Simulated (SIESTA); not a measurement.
The system is ZnSnAs2.

```xyz
8
Lattice="-2.9255 2.9255 5.8510 2.9255 -2.9255 5.8510 2.9255 2.9255 -5.8510" Properties=species:S:1:pos:R:3 pbc="T T T"
Sn    2.9255    0.0000    2.9255
Sn    0.0000    0.0000    5.8510
As    4.3883    1.3867   -1.4628
As    1.5388    1.4627    7.3137
As   -1.4627    1.5388    4.3882
As    1.3867    1.4627    1.4627
Zn    0.0000    2.9255    2.9255
Zn    0.0000    0.0000    0.0000
```

Base run:

* Program: SIESTA 5.4.2
* Functional: LDA
* Potentials or basis: PseudoDojo 0.4 standard (LDA files)
* Basis: DZP (energy shift 0.003 Ry; two zetas on semicore shells)
* Grid cutoff: 800 Ry
* Energy shift: 0.003 Ry
* k mesh: 7 × 7 × 7
* Occupations: fermi-dirac, width 0.05 eV
* Spin: no spin polarisation

Its results: band gap on the k mesh none (metal or under the smearing width); pressure -1.2 GPa; largest force 0.736 eV/Å.

Question: The run is repeated on the same cell with these changes: functional from LDA to PBEsol; potentials or basis from PseudoDojo 0.4 standard (LDA files) to PseudoDojo 0.4 standard (PBEsol files). What comes out?

Answer: Band gap on the k mesh none (metal or under the smearing width); pressure 0.9 GPa; largest force 0.734 eV/Å.

Caveats: short orbitals over semicore shells can move pressures by several GPa; the valence orbitals were made in a potential fitted to the semicore shell under them, which widens gaps by tenths of an eV or more; spin-orbit coupling is left out, which moves the levels of the heavy elements; the basis of atomic orbitals isn't converged, which shifts pressures, moduli and gaps.

Wall-clock times with 8 atoms in the input: LDA band structure, 3.3 min; PBEsol band structure, 3.4 min. They ran on one thread of Intel Xeon Platinum 8488C (Sapphire Rapids). Launch command of the longer: `siesta < ZnSnAs2.fdf > ZnSnAs2.out 2>&1`. This isn't a like-for-like benchmark. The hosts were shared, so the times are rough.
